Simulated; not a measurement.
Crystal: YNiC2.

```
CELL_PARAMETERS angstrom
3.61052 0.00000 0.00000
0.00000 2.24280 2.99123
0.00000 -2.24280 2.99123
ATOMIC_POSITIONS crystal
Y 0.00000 0.00314 0.00314
Ni 0.50000 0.61343 0.61343
C 0.50000 0.15059 0.45584
C 0.50000 0.45584 0.15059
```

The cell is a database's computed one.

Base run:

* Program: an electronic-structure code
* Functional: PBEsol
* Potentials or basis: built-in PAW
* Cutoff: 420 eV
* Density cutoff: 1680 eV
* k mesh: 7 × 8 × 8
* Occupations: fermi-dirac, width 0.05 eV
* Spin: collinear spin, ferromagnetic start
* Starting moments: [0.0, 1.0, 0.0, 0.0] μB

Its results: band gap on the k mesh none (metal or under the smearing width); pressure -3.6 GPa; net moment 0.00 μB per cell; largest force 0.168 eV/Å.

Question: After a change of settings the same cell gave: band gap on the k mesh none (metal or under the smearing width); pressure -0.2 GPa; net moment 0.00 μB per cell; largest force 0.107 eV/Å. Which change was it?
A. functional from PBEsol to LDA
B. functional from PBEsol to r2SCAN; cutoff from 420 eV to 500 eV; density cutoff from 1680 eV to 2000 eV
C. functional from PBEsol to BLYP

Answer: B.

Caveats: the PAW data sets come from PBE, with cores solved anew for the run's functional, which leaves a small shift of forces and pressure; the magnetic or orbital state may not be the lowest (some runs).

Not every run made on this cell is shown here.

Run times: 6 timed runs behind this (inputs of 4 atoms) needed 15 s to 2.4 min of wall time each (median 82 s), on 1 to 2 threads of various AMD EPYC and Intel Xeon processors. Of these: LDA band structure, 15 s on 2 threads; r2SCAN band structure, 2.4 min on one thread. The times give a sense of scale, and aren't a controlled comparison. The hosts were shared, and the program was a development build.
